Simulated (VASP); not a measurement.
# KB6H6 (Fm-3) in VASP: further runs, part 2 of 2

VASP 6.6.1. The steps go on from the part before.

**3. Electric field gradients, PBE**

Input file INCAR:

```
SYSTEM = KB6H6
ALGO     = Fast           ! electronic algorithm
EDIFF    = 1E-8           ! SCF threshold, eV
ENCUT    = 520            ! plane-wave cutoff, eV
GGA      = PE             ! functional
ISIF     = 2              ! what is computed and relaxed
ISMEAR   = 0              ! smearing method
LASPH    = .TRUE.         ! aspherical terms in the spheres
LCHARG   = .FALSE.        ! write CHGCAR
LEFG     = .TRUE.       
LREAL    = Auto         
LWAVE    = .FALSE.        ! write WAVECAR
NBANDS   = 52             ! bands
NELM     = 100            ! most SCF steps
PREC     = Accurate       ! precision mode
SIGMA    = 0.01           ! smearing width, eV
```

Input file KPOINTS:

```
k-points
0
G
  4 4 4
  0 0 0
```

Input file POSCAR:

```
KB6H6
1.0
    0.0000000000      5.2688082900      5.2688082900
    5.2688082900      0.0000000000      5.2688082900
    5.2688082900      5.2688082900      0.0000000000
K B H
2 12 12
Direct
    0.7500000000      0.7500000000      0.7500000000
    0.2500000000      0.2500000000      0.2500000000
    0.2204306600      0.0527805000      0.7795693400
    0.0527805000      0.2204306600      0.9472195000
    0.9472195000      0.0527805000      0.2204306600
    0.2204306600      0.9472195000      0.0527805000
    0.0527805000      0.9472195000      0.7795693400
    0.2204306600      0.7795693400      0.9472195000
    0.9472195000      0.2204306600      0.7795693400
    0.7795693400      0.0527805000      0.9472195000
    0.7795693400      0.2204306600      0.0527805000
    0.7795693400      0.9472195000      0.2204306600
    0.9472195000      0.7795693400      0.0527805000
    0.0527805000      0.7795693400      0.2204306600
    0.0928700100      0.3760319700      0.9071299900
    0.3760319700      0.0928700100      0.6239680300
    0.9071299900      0.0928700100      0.3760319700
    0.3760319700      0.9071299900      0.0928700100
    0.0928700100      0.9071299900      0.6239680300
    0.3760319700      0.6239680300      0.9071299900
    0.9071299900      0.3760319700      0.6239680300
    0.6239680300      0.0928700100      0.9071299900
    0.6239680300      0.3760319700      0.0928700100
    0.6239680300      0.9071299900      0.3760319700
    0.9071299900      0.6239680300      0.0928700100
    0.0928700100      0.6239680300      0.3760319700
```

Potentials or basis: VASP PAW PBE potentials, release 64 (K_sv, B, H).

Launch:

```sh
$ cat potpaw_PBE.64/K_sv/POTCAR potpaw_PBE.64/B/POTCAR potpaw_PBE.64/H/POTCAR > POTCAR
$ mpirun -np 1 vasp_std > vasp.out
```

OUTCAR:

```text
SYSTEM = KB6H6
   EDIFF = 1E-8
   ENCUT = 520
   GGA = PE
   ISIF = 2
   ISMEAR = 0
   LASPH = .TRUE.
   LREAL = Auto
   NELM = 100
   PREC = Accurate

 ion  position               nearest neighbor table
   1  0.750  0.750  0.750-
   2  0.250  0.250  0.250-
   3  0.220  0.053  0.780-  16 1.20   4 1.77   7 1.78   8 1.78   9 1.78   6 1.78
   4  0.053  0.220  0.947-  15 1.20   3 1.77   6 1.78   9 1.78  11 1.78   5 1.78
   5  0.947  0.053  0.220-  17 1.20  11 1.77   4 1.78  12 1.78  14 1.78   6 1.78
   6  0.220  0.947  0.053-  18 1.20  14 1.77   5 1.78   8 1.78   3 1.78   4 1.78
   7  0.053  0.947  0.780-  19 1.20   8 1.77   9 1.78  10 1.78  13 1.78   3 1.78
   8  0.220  0.780  0.947-  20 1.20   7 1.77   3 1.78  13 1.78  14 1.78   6 1.78
   9  0.947  0.220  0.780-  21 1.20  10 1.77   7 1.78   3 1.78  11 1.78   4 1.78
  10  0.780  0.053  0.947-  22 1.20   9 1.77  11 1.78  12 1.78  13 1.78   7 1.78
[... 712 lines left out ...]

 Electric field gradients after diagonalization (V/A^2)
 (convention: |V_zz| > |V_xx| > |V_yy|)
----------------------------------------------------------------------
 ion       V_xx      V_yy      V_zz     asymmetry (V_yy - V_xx)/ V_zz
----------------------------------------------------------------------
   1      -0.001    -0.001     0.001       0.000
   2      -0.001    -0.001     0.001       0.000
   3       5.263     4.507    -9.770       0.077
   4       5.263     4.507    -9.770       0.077
   5       5.263     4.507    -9.770       0.077
   6       5.263     4.507    -9.770       0.077
[... 18 lines left out ...]
  25     -10.341    -9.225    19.567       0.057
  26     -10.342    -9.226    19.568       0.057
----------------------------------------------------------------------

           NMR quadrupolar parameters

 Cq : quadrupolar parameter    Cq=e*Q*V_zz/h
 eta: asymmetry parameters     (V_yy - V_xx)/ V_zz
 Q  : nuclear electric quadrupole moment in mb (millibarn)
----------------------------------------------------------------------
 ion       Cq(MHz)       eta       Q (mb)
----------------------------------------------------------------------
   1       0.000       0.000       1.000
   2       0.000       0.000       1.000
   3      -0.024       0.077       1.000
   4      -0.024       0.077       1.000
   5      -0.024       0.077       1.000
   6      -0.024       0.077       1.000
[... 18 lines left out ...]
  25       0.047       0.057       1.000
  26       0.047       0.057       1.000
----------------------------------------------------------------------
```

OSZICAR:

```text
N       E                     dE             d eps       ncg     rms          rms(c)
DAV:   1     0.282371252840E+03    0.28237E+03   -0.28470E+04   832   0.109E+03
DAV:   2    -0.122808911349E+03   -0.40518E+03   -0.39206E+03  1056   0.261E+02
DAV:   3    -0.145993483665E+03   -0.23185E+02   -0.23092E+02  1208   0.562E+01
[... 36 lines left out ...]
RMM:  40    -0.132964355373E+03   -0.15953E-07   -0.15325E-07   503   0.502E-04    0.189E-05
RMM:  41    -0.132964355387E+03   -0.13304E-07   -0.13100E-07   474   0.471E-04    0.192E-05
RMM:  42    -0.132964355397E+03   -0.10798E-07   -0.10980E-07   462   0.442E-04    0.210E-05
RMM:  43    -0.132964355408E+03   -0.10563E-07   -0.10370E-07   465   0.424E-04    0.207E-05
RMM:  44    -0.132964355417E+03   -0.96156E-08   -0.93029E-08   423   0.407E-04
   1 F= -.13296436E+03 E0= -.13296436E+03  d E =-.159575E-79
```

Run time: 16 min. Hardware: 1 thread of Intel Xeon Platinum 8259CL at 2.50GHz (Skylake/Cascade Lake), shared host; peak memory 0.45 GiB.

Results:

| Quantity | Value |
| --- | --- |
| Free energy | -132.9644 eV |
| Pressure | 0.9 GPa |
| Largest force | 0.116 eV/Å |
| Band gap on the k mesh | 5.70 eV, indirect (least direct gap 5.91 eV) |

Forces on the atoms (eV/Å):
```
K    0.000  0.000  0.000
K    0.000  0.000  0.000
B    0.040  0.000 -0.087
B   -0.040  0.000 -0.087
B   -0.087 -0.040  0.000
B    0.000 -0.087 -0.040
B    0.087  0.040  0.000
B    0.087 -0.040  0.000
B    0.000  0.087 -0.040
B    0.000  0.087  0.040
B   -0.087  0.040  0.000
B   -0.040  0.000  0.087
B    0.040  0.000  0.087
B    0.000 -0.087  0.040
H    0.063  0.000  0.097
H   -0.063  0.000  0.097
H    0.097  0.063  0.000
H    0.000  0.097  0.063
H   -0.097 -0.063  0.000
H   -0.097  0.063  0.000
H    0.000 -0.097  0.063
H    0.000 -0.097 -0.063
H    0.097 -0.063  0.000
H    0.063  0.000 -0.097
H   -0.063  0.000 -0.097
H    0.000  0.097 -0.063
```

Levels at points of the mesh, in eV from the valence-band top:
```tsv
k point	band 30	band 31	band 32	band 33	band 34	band 35	band 36	band 37
(0.00, 0.00, 0.00)	-0.40	-0.21	-0.21	-0.21	5.70	6.72	6.97	6.97
(0.50, 0.00, 0.00)	-0.22	-0.22	-0.04	-0.04	6.67	6.81	6.89	6.89
(0.50, 0.50, 0.00)	-0.22	-0.10	-0.07	0.00	6.54	6.60	6.86	7.23
```

Electric field gradients, principal values (V/Å²):
| atom | Vxx | Vyy | Vzz |
| --- | --- | --- | --- |
| 1 K | -0.001 | -0.001 | 0.001 |
| 2 K | -0.001 | -0.001 | 0.001 |
| 3 B | 4.507 | 5.263 | -9.770 |
| 4 B | 4.507 | 5.263 | -9.770 |
| 5 B | 4.507 | 5.263 | -9.770 |
| 6 B | 4.507 | 5.263 | -9.770 |
| 7 B | 4.507 | 5.263 | -9.770 |
| 8 B | 4.507 | 5.263 | -9.770 |
| 9 B | 4.507 | 5.263 | -9.770 |
| 10 B | 4.507 | 5.263 | -9.770 |
| 11 B | 4.507 | 5.263 | -9.770 |
| 12 B | 4.507 | 5.263 | -9.770 |
| 13 B | 4.507 | 5.263 | -9.770 |
| 14 B | 4.507 | 5.263 | -9.770 |
| 15 H | -9.225 | -10.341 | 19.567 |
| 16 H | -9.226 | -10.342 | 19.568 |
| 17 H | -9.225 | -10.341 | 19.567 |
| 18 H | -9.225 | -10.341 | 19.567 |
| 19 H | -9.225 | -10.341 | 19.567 |
| 20 H | -9.226 | -10.342 | 19.568 |
| 21 H | -9.226 | -10.342 | 19.568 |
| 22 H | -9.225 | -10.341 | 19.567 |
| 23 H | -9.226 | -10.342 | 19.568 |
| 24 H | -9.226 | -10.342 | 19.568 |
| 25 H | -9.225 | -10.341 | 19.567 |
| 26 H | -9.226 | -10.342 | 19.568 |
